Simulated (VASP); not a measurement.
The system is TaTl6VS8.

```xyz
16
Lattice="7.7564 0.0000 0.0000 0.0000 7.7564 0.0000 0.0000 0.0000 7.7564" Properties=species:S:1:pos:R:3 pbc="T T T"
Ta    0.0000    0.0000    0.0000
V     3.8782    3.8782    3.8782
Tl    0.0000    0.0000    3.8782
Tl    3.8782    3.8782    0.0000
Tl    3.8782    0.0000    3.8782
Tl    0.0000    3.8782    0.0000
Tl    0.0000    3.8782    3.8782
Tl    3.8782    0.0000    0.0000
S     2.6247    2.6247    5.1317
S     6.4361    6.4361    1.3204
S     2.6247    5.1317    2.6247
S     6.4361    1.3204    6.4361
S     1.3204    6.4361    6.4361
S     5.1317    2.6247    2.6247
S     5.1317    5.1317    5.1317
S     1.3204    1.3204    1.3204
```

The cell comes from a database or a generator and needn't be the stable form of this composition.

Base run:

- Program: VASP 6.6.1
- Functional: r2SCAN
- Potentials or basis: VASP PAW PBE potentials, release 64 (Ta_pv, V_sv, Tl_d, S)
- Cutoff: 520 eV
- k mesh: 4 × 4 × 4
- Occupations: fermi-dirac, width 0.02 eV
- Spin: no spin polarisation

Its results: band gap on the k mesh 2.24 eV, direct; pressure -1.1 GPa; largest force 0.202 eV/Å.

Problem. The run is repeated on the same cell with these changes: functional from r2SCAN to PBE; further incar settings from LREAL = Auto; ALGO = Normal; EDIFF = 1e-08; NBANDS = 89 to LREAL = Auto; ALGO = Fast; EDIFF = 1e-08; NBANDS = 89. What comes out?

Solution. Band gap on the k mesh 2.01 eV, direct; pressure 0.0 GPa; largest force 0.058 eV/Å.

Caveats: spin-orbit coupling is left out, which as a rule narrows the gap of such compounds by several tenths of an eV; the PAW data sets were made with another functional, which shifts forces and pressure a little (some runs).

A k mesh can miss the band edges.

Time and hardware: of two timed runs behind this (inputs of 16 atoms), the shorter took 8.3 min of wall time and the longer 26 min, on one MPI rank of AMD EPYC 9R45 (Zen 5). Launch command: `mpirun -np 1 vasp_std > vasp.out`. The hosts were shared, so the times are rough.
